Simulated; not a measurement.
# BiTe3 (R3m): equation of state, part 2 of 2

Earlier steps stand in the parts before.

## Step 3: Single point, PBEsol, 32.11 Å³/atom (volume scaled by 0.96)

Input file input.yaml:

```yaml
crystal:
  lattice:
    - [2.1292280568, 1.2293103918, 8.1794670064]
    - [-2.1292280568, 1.2293103918, 8.1794670064]
    - [0.0, -2.4586207835, 8.1794670064]
  atoms:
    - { symbol: Bi, position: [0.607435, 0.607435, 0.607435] }
    - { symbol: Te, position: [0.19482, 0.19482, 0.19482] }
    - { symbol: Te, position: [0.022723, 0.022723, 0.022723] }
    - { symbol: Te, position: [0.776523, 0.776523, 0.776523] }
hamiltonian:
  xc: pbesol
  pseudopotentials: { kind: paw }
kpoints:
  mp_grid: { grid: [7, 7, 7] }
scf:
  occupations: { method: fermi_dirac, width: 0.05 }
output:
  forces: true
  stress: true
  eigenvalues: true
```

Potentials or basis: built-in PAW.

Launch:

```
> dft run input.yaml --threads 2 --pin off --max-ram 5632MiB --backend cpu --events-out ev --progress --plain --runs-dir out
```

Wall time 11 s (2 threads of Arm Neoverse V2, shared host); peak memory 0.45 GiB.

It converged, with:

```yaml
Free_energy: -32946.4042 eV
Pressure: -0.6 GPa
Largest_force: 0.034 eV/Å
Band_gap_on_the_k_mesh: none (metal or under the smearing width)
```

Caveat: spin-orbit coupling is left out, which moves the levels of the heavy elements; the PAW data sets come from PBE, with cores solved anew for the run's functional, which leaves a small shift of forces and pressure.

## Step 4: Single point, PBEsol, 32.78 Å³/atom (volume scaled by 0.98)

input.yaml: that of step 3 with these lines changed.

```diff
@@ -2,5 +2,5 @@
   lattice:
-    - [2.1292280568, 1.2293103918, 8.1794670064]
-    - [-2.1292280568, 1.2293103918, 8.1794670064]
-    - [0.0, -2.4586207835, 8.1794670064]
+    - [2.1439128523, 1.2377886624, 8.2358789063]
+    - [-2.1439128523, 1.2377886624, 8.2358789063]
+    - [0.0, -2.4755773248, 8.2358789063]
   atoms:
```

Launch:

```
> dft run input.yaml --threads 2 --pin off --max-ram 5632MiB --backend cpu --events-out ev --progress --plain --runs-dir out
```

Wall time 11 s (2 threads of Arm Neoverse V2, shared host); peak memory 0.45 GiB.

Results (log left out):

```
Free energy            : -32946.3853 eV
Pressure               : -1.6 GPa
Largest force          : 0.052 eV/Å
Band gap on the k mesh : none (metal or under the smearing width)
```

Caveat: spin-orbit coupling is left out, which moves the levels of the heavy elements; the PAW data sets come from PBE, with cores solved anew for the run's functional, which leaves a small shift of forces and pressure.

## Step 5: Single point, PBEsol, 33.45 Å³/atom

input.yaml: that of step 4 with these lines changed.

```diff
@@ -2,5 +2,5 @@
   lattice:
-    - [2.1439128523, 1.2377886624, 8.2358789063]
-    - [-2.1439128523, 1.2377886624, 8.2358789063]
-    - [0.0, -2.4755773248, 8.2358789063]
+    - [2.1583991894, 1.246152353, 8.2915284248]
+    - [-2.1583991894, 1.246152353, 8.2915284248]
+    - [0.0, -2.492304706, 8.2915284248]
   atoms:
```

Launch:

```
> dft run input.yaml --threads 2 --pin off --max-ram 5632MiB --backend cpu --events-out ev --progress --plain --runs-dir out
```

Wall time 11 s (2 threads of Arm Neoverse V2, shared host); peak memory 0.46 GiB.

It converged, with:

```yaml
Free_energy: -32946.3505 eV
Pressure: -2.5 GPa
Largest_force: 0.081 eV/Å
Band_gap_on_the_k_mesh: none (metal or under the smearing width)
```

Caveat: spin-orbit coupling is left out, which moves the levels of the heavy elements; the PAW data sets come from PBE, with cores solved anew for the run's functional, which leaves a small shift of forces and pressure.

## Step 6: Single point, PBEsol, 34.12 Å³/atom (volume scaled by 1.02)

input.yaml: that of step 5 with these lines changed.

```diff
@@ -2,5 +2,5 @@
   lattice:
-    - [2.1583991894, 1.246152353, 8.2915284248]
-    - [-2.1583991894, 1.246152353, 8.2915284248]
-    - [0.0, -2.492304706, 8.2915284248]
+    - [2.1726936403, 1.2544052581, 8.3464408094]
+    - [-2.1726936403, 1.2544052581, 8.3464408094]
+    - [0.0, -2.5088105162, 8.3464408094]
   atoms:
@@ -21 +21,5 @@
   eigenvalues: true
+  write_density: true
+  write_potential: true
+  elf: true
+  volumetric_format: npy
```

Potentials or basis: built-in PAW.

Launch:

```
> dft run input.yaml --threads 2 --pin off --max-ram 5632MiB --backend cpu --events-out ev --progress --plain --runs-dir out
```

Output:

```text
Warning: RAYON_NUM_THREADS=2 ignored (pool sized by the plan → 2); use --threads N
[... 71 lines left out ...]
  k-point 2: bands = ["-28.1986", "-28.1916", "-28.1897", "-28.1722", "-28.1641", "-28.1630", "-28.1512", "-28.1502", "-28.1484", "-28.1356", "-28.1319", "-28.1092", "-28.1080", "-28.0838", "-28.0826", "-14.0794", "-14.0708", "-14.0692", "-14.0628", "-14.0571", "-3.6934", "-2.4728", "-1.8555", "-0.4735", "4.6332", "5.1477", "6.1934", "6.2086", "6.6696", "6.6826", "8.5397", "9.2074", "9.2983", "10.8096", "11.0514", "11.3849", "12.7365", "14.5908"]
  k-point 43: bands = ["-28.1992", "-28.1913", "-28.1907", "-28.1718", "-28.1655", "-28.1652", "-28.1508", "-28.1494", "-28.1488", "-28.1340", "-28.1329", "-28.1083", "-28.1079", "-28.0833", "-28.0829", "-14.0748", "-14.0717", "-14.0710", "-14.0637", "-14.0618", "-3.8800", "-3.5677", "-0.9536", "-0.4417", "5.4480", "5.6584", "6.6141", "7.1855", "7.3042", "7.9490", "8.3929", "8.8640", "8.9917", "10.4748", "10.8651", "11.3074", "13.5110", "14.3059"]
```

rho_z.tsv:

```text
# z_ang	rho[e/angstrom^3]
# format = dft-planar-average/11
# lattice	2.172693640	1.254405258	8.346440809
# lattice	-2.172693640	1.254405258	8.346440809
# lattice	0.000000000	-2.508810516	8.346440809
# sites	4
# site	83	0.000000000	0.000000000	15.209760819
# site	52	0.000000000	0.000000000	4.878160795
# site	52	0.000000000	0.000000000	0.568968524
# site	52	0.000000000	0.000000000	19.443609770
0.000000	5.644803e-1
0.290511	5.925269e-1
0.581023	6.035943e-1
0.871534	6.026008e-1
1.162046	5.927224e-1
1.452557	5.725699e-1
[... 22 lines left out ...]
8.134320	4.809791e-1
8.424832	5.219288e-1
```

Run time: 19 s. Hardware: 2 threads of Arm Neoverse V2, shared host; peak memory 0.47 GiB.

Results:

| Item | Value |
| --- | --- |
| Free energy | -32946.3015 eV |
| Pressure | -3.3 GPa |
| Largest force | 0.109 eV/Å |
| Band gap on the k mesh | none (metal or under the smearing width) |

Caveat: spin-orbit coupling is left out, which moves the levels of the heavy elements; the PAW data sets come from PBE, with cores solved anew for the run's functional, which leaves a small shift of forces and pressure.

## Step 7: Single point, PBEsol, 34.79 Å³/atom (volume scaled by 1.04)

input.yaml: that of step 6 with these lines changed.

```diff
@@ -2,5 +2,5 @@
   lattice:
-    - [2.1726936403, 1.2544052581, 8.3464408094]
-    - [-2.1726936403, 1.2544052581, 8.3464408094]
-    - [0.0, -2.5088105162, 8.3464408094]
+    - [2.1868024359, 1.262550975, 8.4006399956]
+    - [-2.1868024359, 1.262550975, 8.4006399956]
+    - [0.0, -2.5251019501, 8.4006399956]
   atoms:
```

Launch:

```
> dft run input.yaml --threads 2 --pin off --max-ram 5632MiB --backend cpu --events-out ev --progress --plain --runs-dir out
```

Wall time 19 s (2 threads of Arm Neoverse V2, shared host); peak memory 0.47 GiB.

It converged, with:

```yaml
Free_energy: -32946.2400 eV
Pressure: -4.0 GPa
Largest_force: 0.135 eV/Å
Band_gap_on_the_k_mesh: none (metal or under the smearing width)
```

Caveat: spin-orbit coupling is left out, which moves the levels of the heavy elements; the PAW data sets come from PBE, with cores solved anew for the run's functional, which leaves a small shift of forces and pressure.

## Step 8: Single point, PBEsol, 35.46 Å³/atom (volume scaled by 1.06)

input.yaml: that of step 7 with these lines changed.

```diff
@@ -2,5 +2,5 @@
   lattice:
-    - [2.1868024359, 1.262550975, 8.4006399956]
-    - [-2.1868024359, 1.262550975, 8.4006399956]
-    - [0.0, -2.5251019501, 8.4006399956]
+    - [2.2007314894, 1.2705929178, 8.4541486994]
+    - [-2.2007314894, 1.2705929178, 8.4541486994]
+    - [0.0, -2.5411858356, 8.4541486994]
   atoms:
```

Launch:

```
> dft run input.yaml --threads 2 --pin off --max-ram 5632MiB --backend cpu --events-out ev --progress --plain --runs-dir out
```

It took 19 s on 2 threads of Arm Neoverse V2, shared host; peak memory 0.47 GiB.

The run converged. Its results:

```yaml
Free_energy: -32946.1675 eV
Pressure: -4.6 GPa
Largest_force: 0.159 eV/Å
Band_gap_on_the_k_mesh: none (metal or under the smearing width)
```

Caveat: spin-orbit coupling is left out, which moves the levels of the heavy elements; the PAW data sets come from PBE, with cores solved anew for the run's functional, which leaves a small shift of forces and pressure.

## Step 9: Equation of state, PBEsol

Potentials or basis: built-in PAW.

This step only gathers the single runs of the series.

What came out:

| Quantity | Value |
| --- | --- |
| Equilibrium volume | 31.74 Å³/atom |
| Bulk modulus at fixed shape and positions | 54 GPa |
| Pressure derivative of the bulk modulus | 4.7 |

Energy against volume, from the lowest point:
```
volume (Å³/atom)  energy (meV/atom)
          31.445               0.00
          32.114               0.24
          32.783               4.97
          33.453              13.68
          34.122              25.92
          34.791              41.29
          35.460              59.43
```

Caveat: the cell was scaled at fixed shape and fractional positions, which overstates the stiffness of a crystal with free parameters, most of all of layers and chains; spin-orbit coupling is left out, which moves the levels of the heavy elements.
